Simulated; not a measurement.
**Two inputs for ScHO₂**

Cell: a Materials Project structure (computed, not necessarily an observed phase), taken as it stands.

Space group Pnma (No. 62); a = 10.3150, b = 3.2196, c = 4.7673 Å.

```
site  Wyckoff  site symmetry       x       y       z
  Sc       4c            .m.  0.3557  0.2500  0.4276
   H       4c            .m.  0.5925  0.2500  0.1140
  O9       4c            .m.  0.6941  0.2500  0.8186
 O13       4c            .m.  0.5598  0.2500  0.3090
```

One atom of each set is listed.

Reference run. All values are calculated (DFT, PBE, plane waves and PAW (field gradients read without the response of the frozen cores, which leaves them typically 4 to 6 % off), scalar-relativistic, 420 eV cutoff, Γ-centred 2×6×4 k-points, Fermi–Dirac smearing 0.02 eV), not measured.

Problem. The input is changed as follows: `hamiltonian.hubbard`: not typed → {sites: [{species: Sc, l: d, u_eff: 4.0}], double_counting: fll}; `accuracy`: not typed → low. What happens to V_zz (10²¹ V/m²) and η?

Solution. 

| site | V_zz reference | η reference | V_zz changed | η changed |
| --- | --- | --- | --- | --- |
| Sc | 1.94 | 0.93 | 2.03 | 0.82 |
| H | 3.25 | 0.02 | 3.21 | 0.02 |
| O9 | 0.60 | 0.82 | 0.23 | 0.17 |
| O13 | 9.45 | 0.04 | 9.69 | 0.07 |

The largest change of V_zz along a kept axis is on O13, from 9.45 to 9.69. The whole tensor moves most on O9, by 0.69 along its most changed direction. In per cent, |V_zz| changes by +5 on Sc, -1 on H, +3 on O (all sites that start above 0.5, bar those whose gradient vanishes or changes sign or whose main axis turns by over 40°). On O9 the largest principal value lies along another axis in the second run, so the two V_zz can't be compared directly. Its pressure is 7 GPa, against 2 GPa in the reference run. SCF iterations: 7 and 9. In the changed run the accuracy preset is low, so its values aren't converged ones.

On the reference run: The largest force is 0.3 eV/Å, so the atoms aren't at the calculated equilibrium and relaxing them would move these values.

Time and hardware: of two timed runs behind this (inputs of 16 atoms), the shorter needed 13 s of wall time and the longer 17 s, on one thread of Intel Xeon Platinum 8488C (Sapphire Rapids). Launch command: `dft run input.yaml --threads 1 --pin off --max-ram 3072MiB --backend cpu --events-out ev --progress --plain --runs-dir out`. The hosts were shared with other jobs. The program was a development build.
